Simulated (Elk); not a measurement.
# Cu2Se (Fm-3m) in Elk: tuning threads

Aim: find the choice of threads that runs Cu2Se fastest, at PBE. This setting moves, with any that are tied to it; all else stays.

Program: Elk 11.2.3 (patched build). These are calculated values, not measurements. Logs are shortened: lines on timing, memory, paths and dates and some standing lists are left out, and cuts for length are marked.

### Step 1. The crystal as given

It takes space group Fm-3m (No. 225, cubic). The conventional cell has a = 5.802 Å, b = 5.802 Å, c = 5.802 Å, α = 90.00°, β = 90.00°, γ = 90.00°. Around Se (site symmetry m-3m) lie 8 Cu at 2.51 Å. Cu (site symmetry -43m) is surrounded by 4 Se at 2.51 Å.

The cell comes from a database or a generator and needn't be the stable form of this composition.

### Step 2. With threads 56

elk.in

```
tasks
  0

xctype
  20

rgkmax
  8.0

gmaxvr
  14.0

lmaxapw
  9

lmaxo
  8

nrmtscf
  1.5

nempty
  8

epspot
  1e-06

epsengy
  1e-05

maxscl
  120

stype
  3

swidth
  0.001837466

tforce
  .true.

sppath
  './'

avec
  0.00000000000 5.48211249507 5.48211249507
  5.48211249507 0.00000000000 5.48211249507
  5.48211249507 5.48211249507 0.00000000000

atoms
  2
  'Se.in'
  1
  0.0000000000 0.0000000000 0.0000000000   0.000 0.000 0.000
  'Cu.in'
  2
  0.2500000000 0.2500000000 0.2500000000   0.000 0.000 0.000
  0.7500000000 0.7500000000 0.7500000000   0.000 0.000 0.000

ngridk
  8 8 8
```

Se.in

```
 'Se'                                       : spsymb
 'selenium'                                 : spname
  -34.0000                                  : spzn
   143935.2749                              : spmass
  0.342997E-06    2.2700    37.1314    500    : rminsp, rmt, rmaxsp, nrmt
  12                                        : nstsp
   1   0   1   2.00000  T                   : nsp, lsp, ksp, occsp, spcore
   2   0   1   2.00000  T
   2   1   1   2.00000  T
   2   1   2   4.00000  T
   3   0   1   2.00000  T
   3   1   1   2.00000  T
   3   1   2   4.00000  T
   3   2   2   4.00000  F
   3   2   3   6.00000  F
   4   0   1   2.00000  F
   4   1   1   2.00000  F
   4   1   2   2.00000  F
   1                                        : apword
    0.1500   0  F                           : apwe0, apwdm, apwve
   0                                        : nlx
   5                                        : nlorb
   0   2                                    : lorbl, lorbord
    0.1500   0  F                           : lorbe0, lorbdm, lorbve
    0.1500   1  F
   1   2                                    : lorbl, lorbord
    0.1500   0  F                           : lorbe0, lorbdm, lorbve
    0.1500   1  F
   2   2                                    : lorbl, lorbord
    0.1500   0  F                           : lorbe0, lorbdm, lorbve
    0.1500   1  F
   2   2                                    : lorbl, lorbord
    0.1500   0  F                           : lorbe0, lorbdm, lorbve
   -1.9444   0  T
   0   2                                    : lorbl, lorbord
    0.1500   0  F                           : lorbe0, lorbdm, lorbve
   -0.6402   0  T
```

Cu.in

```
 'Cu'                                       : spsymb
 'copper'                                   : spname
  -29.0000                                  : spzn
   115837.2717                              : spmass
  0.371391E-06    2.2700    42.9740    500    : rminsp, rmt, rmaxsp, nrmt
  10                                        : nstsp
   1   0   1   2.00000  T                   : nsp, lsp, ksp, occsp, spcore
   2   0   1   2.00000  T
   2   1   1   2.00000  T
   2   1   2   4.00000  T
   3   0   1   2.00000  T
   3   1   1   2.00000  F
   3   1   2   4.00000  F
   3   2   2   4.00000  F
   3   2   3   6.00000  F
   4   0   1   1.00000  F
   1                                        : apword
    0.1500   0  F                           : apwe0, apwdm, apwve
   0                                        : nlx
   5                                        : nlorb
   0   2                                    : lorbl, lorbord
    0.1500   0  F                           : lorbe0, lorbdm, lorbve
    0.1500   1  F
   1   2                                    : lorbl, lorbord
    0.1500   0  F                           : lorbe0, lorbdm, lorbve
    0.1500   1  F
   2   2                                    : lorbl, lorbord
    0.1500   0  F                           : lorbe0, lorbdm, lorbve
    0.1500   1  F
   1   2                                    : lorbl, lorbord
    0.1500   0  F                           : lorbe0, lorbdm, lorbve
   -2.6152   0  T
   2   2                                    : lorbl, lorbord
    0.1500   0  F                           : lorbe0, lorbdm, lorbve
   -0.1918   0  T
```

Potentials or basis: APW+lo.

On the command line:

```bash
> OMP_NUM_THREADS=56 elk
```

INFO.OUT:

```text
┌─────────────────────────┐
│ Elk code version 11.2.3 │
└─────────────────────────┘

All units are atomic (Hartree, Bohr, etc.)

┌─────────────────────────────────────────────────┐
│ Ground-state run starting from atomic densities │
└─────────────────────────────────────────────────┘

Lattice vectors :
   0.000000000       5.482112495       5.482112495
   5.482112495       0.000000000       5.482112495
   5.482112495       5.482112495       0.000000000

Reciprocal lattice vectors :
 -0.5730624201      0.5730624201      0.5730624201
  0.5730624201     -0.5730624201      0.5730624201
  0.5730624201      0.5730624201     -0.5730624201

Unit cell volume      :    329.5139652
Brillouin zone volume :   0.7527760267

Muffin-tin inner radius fraction :   0.1000000000E-01

Nuclei treated as point charges

Species : 1 (Se)
 parameters loaded from : Se.in
 name : selenium
 nuclear charge    :   -34.00000000
 electronic charge :    34.00000000
 atomic mass :    143935.2749
 muffin-tin radius :    2.270000000
 number of radial points in muffin-tin :    749
 inner part over the whole radius :   0.9959419952E-02
 number on inner part of muffin-tin    :    535
 approximate nuclear radius :   0.7785908700E-04
 number of mesh points to nuclear radius :    272
 atomic positions (lattice), magnetic fields (Cartesian) :
  1 :   0.00000000  0.00000000  0.00000000    0.00000000  0.00000000  0.00000000

Species : 2 (Cu)
 parameters loaded from : Cu.in
 name : copper
 nuclear charge    :   -29.00000000
 electronic charge :    29.00000000
 atomic mass :    115837.2717
 muffin-tin radius :    2.270000000
 number of radial points in muffin-tin :    749
 inner part over the whole radius :   0.9972596395E-02
 number on inner part of muffin-tin    :    534
 approximate nuclear radius :   0.7406004541E-04
 number of mesh points to nuclear radius :    267
 atomic positions (lattice), magnetic fields (Cartesian) :
  1 :   0.25000000  0.25000000  0.25000000    0.00000000  0.00000000  0.00000000
  2 :  -0.25000000 -0.25000000 -0.25000000    0.00000000  0.00000000  0.00000000

Total number of atoms per unit cell :    3
Total muffin-tin volume :    146.9898801
 ratio of muffin-tin to unit cell volume :   0.4460808816

Spin treatment :
 spin-unpolarised

Number of Bravais lattice symmetries :   48
Number of crystal symmetries         :   48
Crystal has inversion symmetry
Real symmetric eigensolver will be used

k-point grid :      8     8     8
k-point offset :    0.000000000       0.000000000       0.000000000
k-point set is reduced with full crystal symmetry group
Total number of k-points :       29
[... 94 lines left out ...]
 error                       :   0.7969211789E-03

┌─────────────────┐
│ Loop number : 2 │
└─────────────────┘

Energies :
 Fermi                       :     0.16159695985235
 sum of occupied eigenvalues :     -3308.8663363853
 electron kinetic            :      5843.0821393197
 core electron kinetic       :      5277.7286701829
 Coulomb                     :     -11361.687961633
 Coulomb potential           :     -8875.3421084713
 nuclear-nuclear             :     -821.19824980002
 electron-nuclear            :     -12227.698511706
 Madelung                    :     -6924.0169073969
 xc potential                :     -276.60636723378
 exchange                    :     -217.81062861534
 correlation                 :     -4.4653096109623
 electron entropic           :    -0.26854897248950E-03
 total energy                :     -5740.8820290881
[... 9 lines left out ...]
Charges :
 core                        :    42.00000000
 valence                     :    50.00000000
 interstitial                :    4.480413857
 muffin-tins (core leakage)
  species : 1 (Se)
   atom 1                    :    32.35237734     (  0.1373502228E-03)
  species : 2 (Cu)
   atom 1                    :    27.58360440     (  0.3537190866E-03)
   atom 2                    :    27.58360440     (  0.3537190866E-03)
 total in muffin-tins        :    87.51958614
 total calculated charge     :    91.99920617
 total charge                :    92.00000000
 error                       :   0.7938269321E-03

RMS change in Kohn-Sham potential (target) :   0.3003148340     (  0.1000000000E-05)
Absolute change in total energy (target)   :   0.2884130799     (  0.1000000000E-04)

[... 15 loops left out; their totals and residuals stand in TOTENERGY.OUT and RMSDVS.OUT ...]

┌──────────────────┐
│ Loop number : 18 │
└──────────────────┘

Energies :
 Fermi                       :     0.24931518114370
 sum of occupied eigenvalues :     -3301.4664445478
 electron kinetic            :      5854.9837427575
 core electron kinetic       :      5277.3426159417
 Coulomb                     :     -11371.875124767
 Coulomb potential           :     -8865.9511807259
 nuclear-nuclear             :     -821.19824980002
 electron-nuclear            :     -12257.370384343
 Madelung                    :     -6938.8995344044
 xc potential                :     -290.49900657946
 exchange                    :     -218.93295949014
 correlation                 :     -4.4708545940239
 electron entropic           :    -0.10287251335505E-03
 total energy                :     -5740.2952989665
[... 9 lines left out ...]
Charges :
 core                        :    42.00000000
 valence                     :    50.00000000
 interstitial                :    3.995925690
 muffin-tins (core leakage)
  species : 1 (Se)
   atom 1                    :    32.18430157     (  0.1353008846E-03)
  species : 2 (Cu)
   atom 1                    :    27.90988637     (  0.3315658530E-03)
   atom 2                    :    27.90988637     (  0.3315658530E-03)
 total in muffin-tins        :    88.00407431
 total calculated charge     :    91.99926520
 total charge                :    92.00000000
 error                       :   0.7348009179E-03

RMS change in Kohn-Sham potential (target) :   0.1395597659E-07 (  0.1000000000E-05)
Absolute change in total energy (target)   :   0.6450312867E-05 (  0.1000000000E-04)

Convergence targets achieved

┌──────────────────┐
│ Loop number : 19 │
└──────────────────┘

Energies :
 Fermi                       :     0.24931518888931
 sum of occupied eigenvalues :     -3301.4664439260
 electron kinetic            :      5854.9837435851
 core electron kinetic       :      5277.3426161272
 Coulomb                     :     -11371.875125184
 Coulomb potential           :     -8865.9511809386
 nuclear-nuclear             :     -821.19824980002
 electron-nuclear            :     -12257.370384937
 Madelung                    :     -6938.8995347151
 xc potential                :     -290.49900657244
 exchange                    :     -218.93295950366
 correlation                 :     -4.4708545942083
 electron entropic           :    -0.10287252507762E-03
 total energy                :     -5740.2952985697
[... 9 lines left out ...]
Charges :
 core                        :    42.00000000
 valence                     :    50.00000000
 interstitial                :    3.995925713
 muffin-tins (core leakage)
  species : 1 (Se)
   atom 1                    :    32.18430155     (  0.1353008827E-03)
  species : 2 (Cu)
   atom 1                    :    27.90988637     (  0.3315658516E-03)
   atom 2                    :    27.90988637     (  0.3315658516E-03)
 total in muffin-tins        :    88.00407429
 total calculated charge     :    91.99926520
 total charge                :    92.00000000
 error                       :   0.7348009155E-03

┌──────────────────────────────┐
│ Self-consistent loop stopped │
└──────────────────────────────┘

Warning : core states of species 1 leak from the muffin-tin :   0.1353008827E-03

Warning : core states of species 2 leak from the muffin-tin :   0.3315658516E-03

Wrote STATE.OUT

Warning : forces can be off the total's slope at a low rgkmax or by a GGA

Forces :
 species :    1 (Se)
  atom :    1
   Hellmann-Feynman          :    -0.00000000    0.00000000   -0.00000000
   IBS                       :     0.00000000   -0.00000000    0.00000000
   total force               :     0.00000000    0.00000000   -0.00000000
   total magnitude           :     0.00000000
 species :    2 (Cu)
  atom :    1
   Hellmann-Feynman          :     0.00000000   -0.00000000   -0.00000000
   IBS                       :    -0.00000000    0.00000000    0.00000000
   total force               :    -0.00000000   -0.00000000    0.00000000
   total magnitude           :     0.00000000
  atom :    2
   Hellmann-Feynman          :    -0.00000000    0.00000000    0.00000000
   IBS                       :     0.00000000   -0.00000000   -0.00000000
   total force               :     0.00000000    0.00000000    0.00000000
   total magnitude           :     0.00000000
```

Wall time 8.2 s (56 threads of Arm Neoverse N1, host not shared); peak memory 0.76 GiB.

Results:

```yaml
Free_energy: -156201.3925 eV
Band_gap_on_the_k_mesh: none (metal or under the smearing width)
Density_of_states_at_the_Fermi_level: 0.30 states/eV per cell
```

### Step 3. With threads 32

elk.in is that of step 2.

Se.in is that of step 2.

Cu.in is that of step 2.

Potentials or basis: APW+lo.

On the command line:

```bash
> OMP_NUM_THREADS=32 elk
```

Wall time 8.1 s (32 threads of Arm Neoverse N1, host not shared); peak memory 0.74 GiB.

Results (log left out):

```
Free energy                          : -156201.3925 eV
Band gap on the k mesh               : none (metal or under the smearing width)
Density of states at the Fermi level : 0.30 states/eV per cell
```

### Step 4. With threads 16

elk.in is that of step 3.

Se.in is that of step 3.

Cu.in is that of step 3.

On the command line:

```bash
> OMP_NUM_THREADS=16 elk
```

Run time: 9.8 s. Hardware: 16 threads of Arm Neoverse N1, host not shared; peak memory 0.3 GiB.

Results (log left out):

- Free energy: -156201.3925 eV
- Band gap on the k mesh: none (metal or under the smearing width)
- Density of states at the Fermi level: 0.30 states/eV per cell

### Step 5. With threads 8

elk.in is that of step 4.

Se.in is that of step 4.

Cu.in is that of step 4.

On the command line:

```bash
> OMP_NUM_THREADS=8 elk
```

Run time: 15 s. Hardware: 8 threads of Arm Neoverse N1, host not shared; peak memory 0.19 GiB.

Results (log left out):

```yaml
Free_energy: -156201.3925 eV
Band_gap_on_the_k_mesh: none (metal or under the smearing width)
Density_of_states_at_the_Fermi_level: 0.30 states/eV per cell
```

### Step 6. With threads 4

elk.in is that of step 5.

Se.in is that of step 5.

Cu.in is that of step 5.

Potentials or basis: APW+lo.

On the command line:

```bash
> OMP_NUM_THREADS=4 elk
```

It took 25 s on 4 threads of Arm Neoverse N1, host not shared; peak memory 0.14 GiB.

It converged, with:

| Property | Result |
| --- | --- |
| Free energy | -156201.3925 eV |
| Band gap on the k mesh | none (metal or under the smearing width) |
| Density of states at the Fermi level | 0.30 states/eV per cell |

### Step 7. With threads 2

elk.in is that of step 6.

Se.in is that of step 6.

Cu.in is that of step 6.

On the command line:

```bash
> OMP_NUM_THREADS=2 elk
```

Run time: 46 s. Hardware: 2 threads of Arm Neoverse N1, host not shared; peak memory 0.1 GiB.

The run converged. Its results:

- Free energy: -156201.3925 eV
- Band gap on the k mesh: none (metal or under the smearing width)
- Density of states at the Fermi level: 0.30 states/eV per cell

### Step 8. With threads 1

elk.in is that of step 7.

Se.in is that of step 7.

Cu.in is that of step 7.

On the command line:

```bash
> OMP_NUM_THREADS=1 elk
```

It took 86 s on 1 thread of Arm Neoverse N1, host not shared; peak memory 0.09 GiB.

The run converged. Its results:

```yaml
Free_energy: -156201.3925 eV
Band_gap_on_the_k_mesh: none (metal or under the smearing width)
Density_of_states_at_the_Fermi_level: 0.30 states/eV per cell
```

### Step 9. Result

| threads | energy less the last converged row (meV/atom) | SCF cycles | wall time (s) | peak memory (GiB) |
| --- | --- | --- | --- | --- |
| 56 | 0.00 | 19 | 8.2 | 0.76 |
| 32 | 0.00 | 19 | 8.1 | 0.74 |
| 16 | 0.00 | 19 | 9.8 | 0.3 |
| 8 | 0.00 | 19 | 15 | 0.19 |
| 4 | 0.00 | 19 | 25 | 0.14 |
| 2 | 0.00 | 19 | 46 | 0.1 |
| 1 | 0.00 | 19 | 86 | 0.09 |

Fastest here: 32 (8.1 s), level within noise with 56; slowest of those that converged: 1 (86 s). These are single runs, one after another on one machine, so differences under about a fifth mean little.

Caveats: the run has no spin polarisation; some core charge leaks from the spheres.
